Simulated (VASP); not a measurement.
# ZnCdO2: equation of state with PBE

Crystal: ZnCdO2.

```
Cd Zn O
1.0
     3.44643    0.00000    0.00000
    -1.72322    2.98470    0.00000
     0.00000    0.00000    5.70527
Cd Zn O
1 1 2
Direct
  0.66667 0.33333 0.49044
  0.00000 0.00000 0.99694
  0.00000 0.00000 0.65063
  0.66667 0.33333 0.09799
```

The cell comes from a database or a generator and needn't be the stable form of this composition.

* Program: VASP 6.6.1
* Task: equation of state
* Functional: PBE
* Potentials or basis: VASP PAW PBE potentials, release 64 (Cd, Zn, O)
* Cutoff: 520 eV
* k mesh: 9 × 9 × 5
* Occupations: fermi-dirac, width 0.05 eV
* Spin: no spin polarisation

```yaml
Equilibrium_volume: 14.65 Å³/atom
Bulk_modulus_at_fixed_shape_and_positions: 108 GPa
Pressure_derivative_of_the_bulk_modulus: 4.6
```

Energy against volume, from the lowest point:
```
volume (Å³/atom)  energy (meV/atom)
          13.792              18.95
          14.085               7.86
          14.378               1.72
          14.672               0.00
          14.965               2.22
          15.259               7.95
          15.552              16.86
```

All runs of the series together: 12 min on 1 thread of AMD EPYC 7R13 Processor (Zen 3), on a shared host.

Caveat: the cell was scaled at fixed shape and fractional positions, which overstates the stiffness of a crystal with free parameters, most of all of layers and chains.
